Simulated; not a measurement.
# CdTe: a listed cell, distorted in several ways

Aim: see how energy, forces, stress and gap of CdTe answer to further strains and shifts, swapped elements, distortions that keep the symmetry. Nothing is relaxed unless a step says so.

Method: DFT PBEsol, scalar-relativistic, plane waves, PAW.

## 1. The structure to begin with

The structure is orthorhombic, space group Cmc2_1 (No. 36). The conventional cell has a = 4.721 Å, b = 8.072 Å, c = 7.637 Å, α = 90.00°, β = 90.00°, γ = 90.00°. Cd (site symmetry m) is surrounded by 4 Te at 2.86 to 2.88 Å. Te (site symmetry m) has 4 Cd at 2.86 to 2.88 Å as nearest neighbours.

As a file:

```cif
data_structure
_symmetry_space_group_name_H-M 'P 1'
_symmetry_Int_Tables_number 1
_cell_length_a 4.6758
_cell_length_b 4.6758
_cell_length_c 7.6369
_cell_angle_alpha 90.000
_cell_angle_beta 90.000
_cell_angle_gamma 119.358
_cell_volume 145.52
loop_
_atom_site_label
_atom_site_type_symbol
_atom_site_fract_x
_atom_site_fract_y
_atom_site_fract_z
_atom_site_occupancy
Cd1 Cd 0.84847 0.15153 0.99983 1
Cd2 Cd 0.15153 0.84847 0.49983 1
Te1 Te 0.18219 0.81781 0.87517 1
Te2 Te 0.81781 0.18219 0.37517 1
```

The structure comes from the Materials Project (structure only).

## 2. A change within the space group

Against the listed cell: strain xx, yy, zz, yz, xz, xy = +4.2, -3.0, +7.8, +0.0, +0.0, +0.0 %; atoms moved by 0.15 Å root mean square, at most 0.15 Å.

input.yaml reads:

```yaml
crystal:
  lattice:
    - [2.4604863059, -3.9163974295, 0.0]
    - [2.4604863059, 3.9163974295, 0.0]
    - [0.0, 0.0, 8.235025243]
  atoms:
    - { symbol: Cd, position: [0.8420267191, 0.1579732809, 0.9821084936] }
    - { symbol: Cd, position: [0.1579732809, 0.8420267191, 0.4821084936] }
    - { symbol: Te, position: [0.1728600794, 0.8271399206, 0.8928915064] }
    - { symbol: Te, position: [0.8271399206, 0.1728600794, 0.3928915064] }
basis:
  ecutwfc: 420
kpoints:
  mp_grid: { grid: [8, 8, 4] }
hamiltonian:
  xc: pbesol
scf:
  occupations: { method: gaussian, width: 0.02 }
output:
  forces: true
  stress: true
  eigenvalues: true
  populations: true
```

The log of the run, shortened:

```text
Warning: RAYON_NUM_THREADS=1 ignored (pool sized by the plan → 1); use --threads N
[...]
Pseudopotentials: kind: paw
Pseudopotential: Cd, paw, valence charge 20, recommended cutoff 420 eV (normal), Cd.paw
Pseudopotential: Te, paw, valence charge 16, recommended cutoff 420 eV (normal), Te.paw
Functional definition: PBEsol
[...]
Crystal: 4 atoms, lattice volume = 158.709 Å³
Basis set: ecut = 420 eV, 3095 PW (Γ), exchange–correlation on 64×64×120 points (8 copies of the dense FFT grid, shifted against one another)
Bands: 44, of which v1, the nominal top of the filled ones, is band 36 counted from 1 (35 counted from 0)
Symmetry: 4 space group operations
Space group: Cmc21 (ITA 36), of the structure as read, at distance tolerance 5.4e-5 Å
k-points: 63 of 256 (time reversal used)
[...]
SCF iter   1: F=—  HF=-30172.048278 eV  |F-HF|=—  |Δ(HF+E_count)|=         —  Δρ=3.46e-3  dr2=2.44e-2  ethr=1.77e-3  ⟨swp⟩=7.7  Hψ=11336  notcnv=0  defer=3
[...]
SCF iter   7: F=-30172.041902 eV  HF=-30172.041902 eV  |F-HF|=1.25e-7  |Δ(HF+E_count)|=   2.24e-6  Δρ=6.83e-6  dr2=8.54e-8  ethr=1.39e-10  ⟨swp⟩=8.7  Hψ=14841  notcnv=0
[...]
SCF converged after 7 iterations
Free energy (F): -30172.041902 eV
[...]
E sigma→0 (E₀):  -30172.041902 eV
Fermi energy:    5.622587 eV
[...]
--- Forces (eV/Å), atoms counted from 1 ---
  atom   1  Cd     0.00000000     0.58029081     0.40466250
  atom   2  Cd     0.00000000    -0.58029081     0.40466250
  atom   3  Te    -0.00000000    -0.58049218    -0.40468329
  atom   4  Te    -0.00000000     0.58049218    -0.40468329
[...]
--- Stress (GPa, compression-positive) ---
       -4.248211       0.000000      -0.000000
        0.000000       0.789392      -0.000000
       -0.000000      -0.000000      -3.980238
  P = ⅓ Tr σ = -2.4797 GPa (-24.797 kbar)
--- Band table (eV; the first three rows and the last of 63) ---
[...]
--- Löwdin populations: 4 sites ---
  site symbol       q [e]
     0     Cd     18.9037
     1     Cd     18.9037
     2     Te     16.8945
     3     Te     16.8945
  spilling = 0.005606 (of n_electrons = 72.000000)
```

Wall time 86 s (1 thread of an Arm CPU, shared host); peak memory 0.6 GiB.

Per atom:

```tsv
atom	Löwdin electrons
Cd1	18.90
Cd2	18.90
Te3	16.89
Te4	16.89
```

The Löwdin counts miss 0.40 of the 72 electrons, which the atomic orbitals do not span, so they are no charges.

## 3. One element swapped, cell strained: Te → S, first probe

What differs from the listed cell: S takes all sites of Te, and lengths are scaled by 0.930 as a first guess of the size; strain xx, yy, zz, yz, xz, xy = -1.8, -1.3, -3.0, +0.0, +0.0, +0.0 %; atoms moved by 0.03 Å root mean square, at most 0.04 Å.

input.yaml reads:

```yaml
crystal:
  lattice:
    - [2.1555797954, -3.7039373274, 0.0]
    - [2.1555797954, 3.7039373274, 0.0]
    - [0.0, 0.0, 6.8845497637]
  atoms:
    - { symbol: Cd, position: [0.8433097214, 0.1566902786, 1.000037737] }
    - { symbol: Cd, position: [0.1566902786, 0.8433097214, 0.500037737] }
    - { symbol: S, position: [0.1812495178, 0.8187504822, 0.874962263] }
    - { symbol: S, position: [0.8187504822, 0.1812495178, 0.374962263] }
basis:
  ecutwfc: 420
kpoints:
  mp_grid: { grid: [6, 6, 4] }
hamiltonian:
  xc: pbesol
scf:
  occupations: { method: gaussian, width: 0.1 }
output:
  forces: true
  stress: true
  eigenvalues: true
```

The log of the run, shortened:

```text
[...]
SCF converged after 7 iterations
Free energy (F): -18140.233480 eV
[...]
E sigma→0 (E₀):  -18140.233480 eV
Fermi energy:    5.865524 eV
[...]
--- Forces (eV/Å), atoms counted from 1 ---
  atom   1  Cd     0.00000000    -0.05347358    -0.08620108
  atom   2  Cd     0.00000000     0.05347358    -0.08620108
  atom   3  S      0.00000000     0.19717963     0.08621924
  atom   4  S      0.00000000    -0.19717963     0.08621924
[...]
--- Stress (GPa, compression-positive) ---
       -5.099439       0.000000       0.000000
        0.000000      -5.921374       0.000000
        0.000000       0.000000      -4.373867
  P = ⅓ Tr σ = -5.1316 GPa (-51.316 kbar)
--- Band table (eV; the first three rows and the last of 39) ---
[...]
```

Wall time 20 s (1 thread of an Arm CPU, shared host); peak memory 0.42 GiB.

## 4. One element swapped, cell strained: Te → S

input.yaml, as its differences from that of step 3:

```diff
@@ -13,3 +13,3 @@
 kpoints:
-  mp_grid: { grid: [6, 6, 4] }
+  mp_grid: { grid: [8, 8, 4] }
 hamiltonian:
@@ -17,3 +17,3 @@
 scf:
-  occupations: { method: gaussian, width: 0.1 }
+  occupations: { method: gaussian, width: 0.02 }
 output:
```

The log of the run, shortened:

```text
Warning: RAYON_NUM_THREADS=1 ignored (pool sized by the plan → 1); use --threads N
[...]
[... 2 set-up lines as earlier in the session ...]
Pseudopotential: S, paw, valence charge 6, recommended cutoff 420 eV (normal), S.paw
[... 1 set-up line as earlier in the session ...]
[...]
Crystal: 4 atoms, lattice volume = 109.934 Å³
Basis set: ecut = 420 eV, 2165 PW (Γ), exchange–correlation on 60×60×96 points (8 copies of the dense FFT grid, shifted against one another)
Bands: 32, of which v1, the nominal top of the filled ones, is band 26 counted from 1 (25 counted from 0)
[... 1 set-up line as earlier in the session ...]
Space group: Cmc21 (ITA 36), of the structure as read, at distance tolerance 4.8e-5 Å
k-points: 63 of 256 (time reversal used)
[...]
SCF iter   1: F=—  HF=-18140.248327 eV  |F-HF|=—  |Δ(HF+E_count)|=         —  Δρ=5.25e-3  dr2=4.40e-2  ethr=1.77e-3  ⟨swp⟩=6.4  Hψ=8384  notcnv=0
[...]
SCF iter   7: F=-18140.235492 eV  HF=-18140.235492 eV  |F-HF|=5.41e-8  |Δ(HF+E_count)|=   8.23e-7  Δρ=3.42e-6  dr2=1.94e-8  ethr=1.92e-10  ⟨swp⟩=8.4  Hψ=8508  notcnv=0
[...]
SCF converged after 7 iterations
Free energy (F): -18140.235492 eV
[...]
E sigma→0 (E₀):  -18140.235492 eV
Fermi energy:    5.859642 eV
[...]
--- Forces (eV/Å), atoms counted from 1 ---
  atom   1  Cd     0.00000000    -0.05347721    -0.08696490
  atom   2  Cd     0.00000000     0.05347721    -0.08696490
  atom   3  S      0.00000000     0.19723406     0.08698262
  atom   4  S      0.00000000    -0.19723406     0.08698262
[...]
--- Stress (GPa, compression-positive) ---
       -5.106630       0.000000       0.000000
        0.000000      -5.928683       0.000000
        0.000000       0.000000      -4.364854
  P = ⅓ Tr σ = -5.1334 GPa (-51.334 kbar)
--- Band table (eV; the first three rows and the last of 63) ---
[...]
```

It took 33 s on 1 thread of an Arm CPU, shared host; peak memory 0.47 GiB.

## 5. A change within a subgroup

The change: strain xx, yy, zz, yz, xz, xy = -0.7, -0.2, +5.3, +0.0, +0.0, +4.0 %; atoms moved by 0.15 Å root mean square, at most 0.15 Å.

input.yaml reads:

```yaml
crystal:
  lattice:
    - [2.1814381533, -3.933898229, 0.0]
    - [2.5043301533, 4.122741509, 0.0]
    - [0.0, 0.0, 8.0404369545]
  atoms:
    - { symbol: Cd, position: [0.8632959687, 0.158147898, 0.9822882136] }
    - { symbol: Cd, position: [0.1367040313, 0.841852102, 0.4822882136] }
    - { symbol: Te, position: [0.1919445855, 0.8092694289, 0.8927117864] }
    - { symbol: Te, position: [0.8080554145, 0.1907305711, 0.3927117864] }
basis:
  ecutwfc: 420
kpoints:
  mp_grid: { grid: [8, 8, 4] }
hamiltonian:
  xc: pbesol
scf:
  occupations: { method: gaussian, width: 0.02 }
output:
  forces: true
  stress: true
  eigenvalues: true
```

The log of the run, shortened:

```text
Warning: RAYON_NUM_THREADS=1 ignored (pool sized by the plan → 1); use --threads N
[...]
[... 4 set-up lines as earlier in the session ...]
[...]
Crystal: 4 atoms, lattice volume = 151.524 Å³
Basis set: ecut = 420 eV, 2957 PW (Γ), exchange–correlation on 64×72×108 points (8 copies of the dense FFT grid, shifted against one another)
Bands: 44, of which v1, the nominal top of the filled ones, is band 36 counted from 1 (35 counted from 0)
Symmetry: 2 space group operations
Space group: P21 (ITA 4), of the structure as read, at distance tolerance 5.3e-5 Å
k-points: 102 of 256 (time reversal used)
[...]
SCF iter   1: F=—  HF=-30172.187403 eV  |F-HF|=—  |Δ(HF+E_count)|=         —  Δρ=3.54e-3  dr2=2.43e-2  ethr=1.77e-3  ⟨swp⟩=7.6  Hψ=18322  notcnv=0  defer=5
[...]
SCF iter   7: F=-30172.180859 eV  HF=-30172.180859 eV  |F-HF|=8.87e-8  |Δ(HF+E_count)|=   1.94e-6  Δρ=7.03e-6  dr2=7.99e-8  ethr=1.39e-10  ⟨swp⟩=8.2  Hψ=22536  notcnv=0
[...]
SCF converged after 7 iterations
Free energy (F): -30172.180859 eV
[...]
E sigma→0 (E₀):  -30172.180859 eV
Fermi energy:    6.248098 eV
[...]
--- Forces (eV/Å), atoms counted from 1 ---
  atom   1  Cd     0.21746272    -0.13732693     0.46501768
  atom   2  Cd    -0.21746272     0.13732693     0.46501768
  atom   3  Te    -0.26960672     0.32379336    -0.46503730
  atom   4  Te     0.26960672    -0.32379336    -0.46503730
[...]
--- Stress (GPa, compression-positive) ---
       -0.284411      -1.855568       0.000000
       -1.855568      -1.539231       0.000000
        0.000000       0.000000      -3.673032
  P = ⅓ Tr σ = -1.8322 GPa (-18.322 kbar)
--- Band table (eV; the first three rows and the last of 102) ---
[...]
```

Run time: 1.9 min. Hardware: 1 thread of an Arm CPU, shared host; peak memory 0.73 GiB.

Sizes of the forces (eV/Å): Cd1 0.53, Cd2 0.53, Te3 0.63, Te4 0.63.

## 6. Results

```
step                                        case  energy (meV/atom)  pressure (GPa)  largest force (eV/Å)  gap on the mesh (eV)
   2             a change within the space group               +0.0            -2.5                  0.71                  0.65
   4  one element swapped, cell strained: Te → S                n/a            -5.1                  0.22                  0.86
   5                  a change within a subgroup              -34.7            -1.8                  0.63                  0.58
```

Energies are counted from step 2, with the smearing taken to zero. Other atoms or functionals have another zero of energy (n/a). 

**Reading.** Among the distorted cells of the listed formula and level the largest force, 0.71 eV/Å, comes in step 2, shared by 4 atoms. Among the distorted cells of the listed formula and level the gap runs from 0.58 eV to 0.65 eV. Spin-orbit coupling is left out, which matters for the bands of Te.

These are semilocal Kohn-Sham gaps, which aren't the measured quantity. Such gaps usually fall short of the measured ones; spin-orbit coupling, left out here, narrows gaps with Te, so the two errors partly cancel.
